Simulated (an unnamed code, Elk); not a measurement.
**MgO: density and ELF between two neighbours**

```xyz
2
Lattice="0.0000 2.1351 2.1351 2.1351 0.0000 2.1351 2.1351 2.1351 0.0000" Properties=species:S:1:pos:R:3 pbc="T T T"
Mg    0.0000    0.0000    0.0000
O     2.1351    2.1351    2.1351
```

Atoms are numbered in the order listed.

The cell is a measured one (Crystallography Open Database entry 9006462); the temperature and pressure of the measurement aren't taken into account, and nothing was relaxed. It was measured hot, at 1305 K.

All numbers below come from DFT, PBE, all-electron APW+lo, Dirac cores, scalar-relativistic bands in Elk 11.2.3 with local patches.

Settings: a Γ-centred 10×10×10 k mesh, Fermi–Dirac smearing of 0.0272 eV, R·Kmax = 8 on the mean sphere radius, lmax = 10, no spin polarisation; local orbitals for empty d or f shells were added to the species files; the unnamed code's LAPW agrees with Elk's plain run of this crystal within 0.15 eV in the gap (where the two part, Elk's levels and gaps are left out).

The line runs from the nucleus of Mg1 to its nearest neighbour, O2 or a periodic image of it, 2.135 Å away.

Sphere radii: Mg 2.03, O 1.66 bohr.

The ELF can kink where the line crosses a sphere's surface.

Task: Where is the density lowest on the line, and how low?

Result: 0.24 e/Å³, about 0.94 Å from Mg1, where the ELF is 0.05.

The profile (rows next to the minimum left out):

| x (Å) | density (e/Å³) | ELF |
| --- | --- | --- |
| 0.072 | 318 | 0.81 |
| 0.145 | 55.4 | 0.23 |
| 0.217 | 33.3 | 0.71 |
| 0.290 | 19.6 | 0.85 |
| 0.362 | 10.6 | 0.86 |
| 0.434 | 5.54 | 0.83 |
| 0.507 | 2.86 | 0.75 |
| 0.579 | 1.49 | 0.57 |
| 0.651 | 0.802 | 0.28 |
| 1.230 | 0.547 | 0.72 |
| 1.303 | 0.717 | 0.79 |
| 1.375 | 0.964 | 0.82 |
| 1.448 | 1.31 | 0.83 |
| 1.520 | 1.81 | 0.84 |
| 1.592 | 2.5 | 0.84 |
| 1.665 | 3.43 | 0.82 |
| 1.737 | 4.6 | 0.75 |
| 1.809 | 5.97 | 0.52 |
| 1.882 | 7.96 | 0.18 |
| 1.954 | 16.7 | 0.16 |
| 2.027 | 87.7 | 0.93 |

Wall time with 2 atoms in the input: unnamed code, 8.7 s on one thread (processor not recorded). Time covers all that its run computed. Some hosts were shared, so times are rough. The unnamed code was a development build.
